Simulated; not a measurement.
Al2O3:

```
Al O
1.0
     4.43348   -2.86990    0.00000
     4.43348    2.86990    0.00000
    -2.18855    0.00000    4.65786
Al O
4 6
Direct
  0.74202 0.92725 0.41896
  0.25798 0.07275 0.58104
  0.92725 0.74202 0.91896
  0.07275 0.25798 0.08104
  0.39269 0.18062 0.35495
  0.95736 0.04264 0.25000
  0.81938 0.60731 0.14505
  0.60731 0.81938 0.64505
  0.04264 0.95736 0.75000
  0.18062 0.39269 0.85495
```

The cell comes from a database or a generator and needn't be the stable form of this composition.

Program: an electronic-structure code. Alike in all runs: task projected density of states; potentials or basis built-in PAW; no spin polarisation; cell as given; k mesh 6 × 6 × 6; smearing fermi-dirac 0.05 eV.

Q: Order these runs on this cell by their band gap on the k mesh, lowest first.
A. level PBEsol; cutoff (eV) 420
B. level RPBE; cutoff (eV) 420
C. level r2SCAN; cutoff (eV) 500

A: A (4.48 eV), B (4.79 eV), C (5.25 eV).

A k mesh can miss the band edges.

Run times: 3 timed runs behind this (inputs of 10 atoms) took 17 to 33 s of wall time each, on 4 threads of Arm Neoverse V2. The hosts were shared, and the program was a development build.
